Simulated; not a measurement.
**BP (F-43m), random displacements**

All numbers below come from DFT r2SCAN, scalar-relativistic, plane waves, PAW. Cutoff 500 eV, Γ-centred 6×6×6 k-points, Gaussian smearing of 0.05 eV. No spin polarisation. Energies are free energies at this smearing, counted from the undisturbed cell; pressure is positive in compression.

Reference structure (as given, not relaxed at this level):

```
B P
1.0
     4.53800    0.00000    0.00000
     0.00000   -4.53800    0.00000
     0.00000    0.00000   -4.53800
B P
4 4
Direct
  0.00000 0.50000 0.50000
  0.50000 0.00000 0.50000
  0.50000 0.50000 0.00000
  0.00000 0.00000 0.00000
  0.75000 0.75000 0.75000
  0.25000 0.25000 0.75000
  0.25000 0.75000 0.25000
  0.75000 0.25000 0.25000
```

The atoms are displaced (Å, in the unstrained cell):

```csv
atom,ux,uy,uz
B1,0.142,0.005,0.065
B2,0.125,-0.215,0.063
B3,-0.054,-0.147,-0.064
B4,-0.009,0.068,0.037
P5,-0.102,0.163,-0.143
P6,-0.139,0.042,0.015
P7,0.108,0.013,0.074
P8,-0.069,0.071,-0.047
```

Strain (Voigt, engineering shear): (-0.0043, 0.0217, 0.0599, -0.0730, -0.0260, 0.0367).

**Question.** What are the energy change, the stress and the forces?

**Answer.** ΔE = 484.1 meV/atom; stress (xx, yy, zz, yz, xz, xy; compression positive) (3.09, -0.32, -6.64, 4.15, 12.71, -5.24) GPa.
| atom | Fx (eV/Å) | Fy | Fz |
| --- | --- | --- | --- |
| B1 | -2.33 | 0.60 | -0.94 |
| B2 | -4.88 | 5.10 | -4.31 |
| B3 | 0.70 | 6.11 | 1.65 |
| B4 | -0.85 | 0.35 | -0.78 |
| P5 | 3.58 | -3.14 | 4.02 |
| P6 | 2.34 | -1.11 | 0.45 |
| P7 | -3.37 | -3.76 | -3.92 |
| P8 | 4.81 | -4.15 | 3.83 |

Cost: 1 run of about 1.6 core-minutes, on Intel Xeon Processor @ 2.50GHz (Skylake/Cascade Lake) (shared hosts).